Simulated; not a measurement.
A plane-wave DFT run (scalar-relativistic PAW potentials unless the input names others): input and command.

```yaml
crystal:
  lattice:
    - [2.7951585984, 0.0, 0.0]
    - [0.0, 4.9116531041, 0.0]
    - [0.0, 0.0, 25.8951857509]
  atoms:
    - { symbol: Ti, position: [0.0, 0.3238601684, 0.3282463421] }
    - { symbol: Al, position: [0.5, 0.8238601684, 0.3282463421] }
    - { symbol: Ti, position: [0.0, 0.6477203369, 0.4170039696] }
    - { symbol: Al, position: [0.5, 0.1477203369, 0.4170039696] }
    - { symbol: Ti, position: [0.0, 0.959419344, 0.5074727177] }
    - { symbol: Al, position: [0.5, 0.4719921713, 0.5035334886] }
    - { symbol: Ti, position: [0.0, 0.3138338276, 0.5922483707] }
    - { symbol: Al, position: [0.5, 0.8064159186, 0.597365213] }
    - { symbol: B, position: [0.5, 0.4042022371, 0.6503476451] }
basis:
  ecutwfc: 420
kpoints:
  mp_grid: { grid: [10, 6, 1] }
hamiltonian:
  xc: pbesol
  pseudopotentials: { kind: nc }
scf:
  occupations: { method: gaussian, width: 0.1 }
  max_iter: 60
output:
  forces: true
  eigenvalues: true
efield:
  axis: 3
  dipole_correction: true
  ramp_width: 0.04
magnetization:
  spin_polarized: true
  spin_orbit: true
```

```bash
dft run input.yaml --threads 2 --pin off --max-ram 5120MiB --backend cpu --events-out ev --progress --plain --runs-dir out
```

What is wrong with this input?

The program refuses it, because of spin-orbit coupling on scalar files and without noncollinear: true (magnetization: not typed → {"spin_polarized": true, "spin_orbit": true}; hamiltonian.pseudopotentials: not typed → {"kind": "nc"}). Without those keys it is accepted.

Abridged log:
```
Error: 2 input errors — fix all and re-run
  1. inconsistent input (magnetization.spin_orbit, magnetization.noncollinear): true requires noncollinear: true — spin–orbit coupling acts on 2-spinor wavefunctions; set both flags
  2. inconsistent input (magnetization.spin_orbit, hamiltonian.pseudopotentials.kind): true requires a fully-relativistic hamiltonian.pseudopotentials.kind (nc_fr or paw_fr), or kind: all_electron without datasets and paw, which then solves Dirac's equation on LAPW. paw_fr resolves this project's PAW files (source: dft) by j as it reads them
```